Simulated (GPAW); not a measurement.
ScF3:

```
Sc F
1.0
     4.01245    0.00000    0.00000
     0.00000    4.01245    0.00000
     0.00000    0.00000    4.01245
Sc F
1 3
Direct
  0.00000 0.00000 0.00000
  0.00000 0.00000 0.50000
  0.00000 0.50000 0.00000
  0.50000 0.00000 0.00000
```

Program: GPAW 26.7.0. Alike in all runs: no spin polarisation; cell as given; k mesh 7 × 7 × 7; cutoff (eV) 800. Hardware: 1 thread of Arm Neoverse V1, on a shared host.

Task: Order these runs on this cell by their wall time, lowest first.
A. task band structure; level PBE; potentials or basis GPAW PAW data sets (gpaw-data 1.2.1), pw; smearing fermi-dirac 0.05 eV; band path GXMGRX,MR; band points 60
B. task single point; level PBE; potentials or basis GPAW PAW data sets (gpaw-data 1.2.1), pw; smearing gaussian 0.011 eV
C. task band structure; level BLYP; potentials or basis PAW data sets generated in the run's folder for this functional, pw; smearing fermi-dirac 0.05 eV; band path GXMGRX,MR; band points 100; eigensolver davidson

Result: B (37 s), A (130 s), C (270 s).
